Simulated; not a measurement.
# AlAgS2: two-dimensional strain map

Method: DFT PBEsol, scalar-relativistic, plane waves, PAW. Cutoff 420 eV, Γ-centred 9×9×4 k-points, Gaussian smearing of 0.05 eV. No spin polarisation. Energies are free energies at this smearing, counted from the undisturbed cell; pressure is positive in compression.

The undisturbed cell (relaxed at this level; it needn't be the usual structure):

```
Al Ag S
1.0
     3.49571    0.00000    0.00000
    -1.74785    3.02737    0.00000
     0.00000    0.00000    6.75353
Al Ag S
1 1 2
Direct
  0.00000 0.00000 0.00798
  0.33333 0.66667 0.54567
  0.33333 0.66667 0.19185
  0.66667 0.33333 0.79950
```

The cell is strained by p along both x and y and by q along z, fractional coordinates fixed. Points are written (p, q).

Energy above the undisturbed cell in meV/atom (a dash: not computed):

| p \ q | -0.030 | -0.015 | 0.000 | 0.015 | 0.030 |
| --- | --- | --- | --- | --- | --- |
| -0.030 | 46.7 | 30.8 | 21.6 | 18.5 | ? |
| -0.015 | ? | 11.1 | 5.2 | 5.1 | ? |
| 0.000 | 11.8 | 2.9 | 0.0 | – | – |

**Question.** Fill in the withheld energies.

**Answer.** (-0.030, 0.030): 21.0; (-0.015, -0.030): 23.3; (-0.015, 0.030): 10.4.

Time and hardware: 13 of the runs behind this (PBEsol single point; inputs of 4 atoms) needed 6.2 to 7.3 s of wall time each (median 6.5 s), on one thread (processor not recorded). The program was a development build.
